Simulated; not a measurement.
## Sb on a P site in AlP

Theory: DFT PBE, scalar-relativistic, plane waves, PAW. Run with 420 eV cutoff, 2×2×2 k-mesh, shifted by half a step, Gaussian smearing of 0.01 eV, collinear spin in charge +1, -1 alone.

Host crystal, relaxed:

```xyz
4
Lattice="3.8876 0.0000 0.0000 -1.9438 3.3668 0.0000 0.0000 0.0000 6.3808" Properties=species:S:1:pos:R:3 pbc="T T T"
Al    0.0000    2.2445    0.0003
Al    1.9438    1.1223    3.1907
P     0.0000    2.2445    2.3925
P     1.9438    1.1223    5.5829
```

Supercell of 48 atoms, rows in host cell vectors: 0 2 1; -2 -2 1; 2 0 1. Atoms relax at the host's cell, keeping the symmetry that the supercell leaves at the site. The cell is small, so energies carry finite-size errors of tenths of an eV. The host's Kohn–Sham gap is 1.96 eV. Atoms are taken from and returned to the elements' standard states. Charged cells are corrected for image charges with the computed static dielectric tensor (mean 10.5) and aligned with the host's potential at far atoms (alignment terms reach 0.26 eV). No band-filling term is added, and the Fermi level counts from the host's valence band top.

Spin-orbit coupling is left out, which matters for the bands and energies of heavy elements. Starting moments were lost in some runs.

Defect: Sb on a P site set at (0.333, 0.667, 0.375) of the host cell. Before relaxation its nearest neighbours are 3 Al at 2.38 Å, 1 Al at 2.39 Å.

| charge | E_f at the valence band top (eV) | over the neutral state (eV) | moment (μB) | largest move (Å) | atoms near the site |
| --- | --- | --- | --- | --- | --- |
| +1 | 1.62 | 0.16 | 0.00 | 0.24 | 1 Al at 2.60 Å, 3 Al at 2.61 Å |
| 0 | 1.46 | 0.00 | 0.00 | 0.22 | 3 Al at 2.59 Å, 1 Al at 2.60 Å |
| -1 | 3.70 | 2.24 | 0.50 | 0.22 | 3 Al at 2.60 Å, 1 Al at 2.61 Å |

Among the charges computed the stable one is 0 at the valence band top and stays so across the gap. In charge +1, -1 the extra carrier would gain by moving to a band edge of the host, so it isn't bound in the gap. In charge +1, -1 the cell has partly filled bands: a level of the defect may be part filled, the carrier may sit in the host's bands, or levels may cross between the k points, so transitions that involve it are doubtful. Fractional moments come from partly filled bands of the small cell.

Run times: 7 of the runs behind this took 1.9 to 52 s of wall time each (median 18 s), on 1 to 4 threads of Intel Xeon 6975P-C (Granite Rapids), where recorded. For example: PBE single point, 4.6 s on 4 threads; PBE relaxation (3 runs), 25 to 52 s each on 4 threads. Launch command of the longest: `dft run input.yaml --threads 4 --pin off --max-ram 6144MiB --backend cpu --events-out ev --progress --plain --runs-dir out`. This isn't a like-for-like benchmark. Some machines were shared with other jobs. The program was a development build.
